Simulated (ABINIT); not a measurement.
The system is YN.

```xyz
2
Lattice="0.0000 2.4385 2.4385 2.4385 0.0000 2.4385 2.4385 2.4385 0.0000" Properties=species:S:1:pos:R:3 pbc="T T T"
Y     0.0000    0.0000    0.0000
N     2.4385    2.4385    2.4385
```

Program: ABINIT 10.8.3 (patched build). Alike in all runs: task band structure; no spin polarisation; cell as given; k mesh 9 × 9 × 9; smearing fermi-dirac 0.05 eV.

**Question.** Order these runs on this cell by their band gap on the k mesh, lowest first.
A. level TB-mBJ; potentials or basis JTH PAW LDA v2.0; cutoff (eV) 844; fine-grid cutoff 1442.2 eV
B. level PBEsol; potentials or basis JTH PAW PBE v2.0; cutoff (eV) 707; fine-grid cutoff 1306.15 eV
C. level r2SCAN; potentials or basis JTH PAW PBE v2.0; cutoff (eV) 844; fine-grid cutoff 1442.2 eV

**Answer.** B (0.16 eV), C (0.60 eV), A (1.22 eV).

Caveats: the constant c of TB-mBJ comes from the pseudo density here, which moves gaps by up to 0.3 eV between sets of potentials (some runs).

A k mesh can miss the band edges.

Runs at the PBE level aren't shown here.

Wall time of the runs with 2 atoms in the input: PBEsol band structure, 66 s; r2SCAN band structure, 5.4 min; TB-mBJ band structure, 9.4 min. They ran on one thread of Intel Xeon Platinum 8259CL (Skylake/Cascade Lake). Each time covers all that its run computed. The hosts were shared, so the times are rough.
